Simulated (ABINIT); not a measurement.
HgS:

```
CELL_PARAMETERS angstrom
0.00000 2.92585 2.92585
2.92585 0.00000 2.92585
2.92585 2.92585 0.00000
ATOMIC_POSITIONS crystal
Hg 0.00000 0.00000 0.00000
S 0.75000 0.75000 0.75000
```

Measurements of this composition are mostly on another form, of space group No. 152.

Base run:

```yaml
Program: ABINIT 10.8.3 (patched build)
Functional: rPW86PBE
Potentials_or_basis: PseudoDojo NC SR PBE v0.4.1 standard
Cutoff: 898 eV
k_mesh: 8 × 8 × 8
Occupations: fermi-dirac, width 0.05 eV
Spin: no spin polarisation
```

Its results: band gap on the k mesh none (metal or under the smearing width); pressure 7.4 GPa.

Problem. The run is repeated on the same cell with these changes: functional from rPW86PBE to RPBE. What comes out?

Solution. Band gap on the k mesh none (metal or under the smearing width); pressure 6.3 GPa.

Caveats: the potentials were made for another functional, which shifts forces and pressure; spin-orbit coupling is left out, which moves the levels of the heavy elements.

Wall-clock times with 2 atoms in the input: rPW86PBE band structure, 3.7 min; RPBE band structure, 4.5 min. They ran on one thread of Arm Neoverse V1. Launch command: `abinit run.abi > log 2>&1`. This isn't a like-for-like benchmark. The hosts were shared with other jobs.
